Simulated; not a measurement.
Cu2Se: levels along high-symmetry lines

```
CELL_PARAMETERS angstrom
0.00000 2.90101 2.90101
2.90101 0.00000 2.90101
2.90101 2.90101 0.00000
ATOMIC_POSITIONS crystal
Cu 0.75000 0.75000 0.75000
Cu 0.25000 0.25000 0.25000
Se 0.00000 0.00000 0.00000
```

Atoms are numbered in the order listed.

The cell is the one relaxed in the Materials Project (mp-16366), not relaxed further here; entries there can be hypothetical.

Method: DFT, r2SCAN, all-electron LAPW, scalar-relativistic.

Numerical set-up: a Γ-centred 11×11×11 k mesh, Fermi–Dirac smearing of 0.05 eV, basis error target 1 meV/atom, no spin polarisation.

Points in fractions of the reciprocal vectors of this cell: Γ (0, 0, 0), X (0.5, 0, 0.5), U (0.625, 0.25, 0.625), K (0.375, 0.375, 0.75), L (0.5, 0.5, 0.5), W (0.5, 0.25, 0.75). The path joins them by straight lines in the order Γ–X–U–K–Γ–L–W–X; legs that retrace an earlier one aren't tabulated. Energies are in eV from the Fermi level.

Question: List the levels at K between -8 and 6 eV.

Answer: -7.26, -6.32, -5.36, -3.50, -3.35, -3.34, -2.85, -2.79, -2.71, -2.61, -2.56, -1.90, -1.71, 1.73, 4.07.

Question: List the levels at U between -8 and 6 eV.

Answer: -7.26, -6.32, -5.36, -3.50, -3.35, -3.34, -2.85, -2.79, -2.71, -2.61, -2.56, -1.90, -1.71, 1.73, 4.07.

Question: List the levels at Γ between -8 and 6 eV.

Answer: -5.58 (×3), -3.70 (×2), -2.50 (×3), -2.11 (×2), -0.87, -0.07 (×3), 3.35 (×3).

Question: What is the band gap?

Answer: None at this level of theory (metallic, semimetallic, or a small gap that the functional closes).

Run time: the run behind this (3 atoms in its input) took 54 s (wall time) on one thread (processor not recorded). Command: `dft run input.yaml --threads 1 --pin off --max-ram 3072MiB --backend cpu --events-out ev --progress --plain --runs-dir out`. The program was a development build.
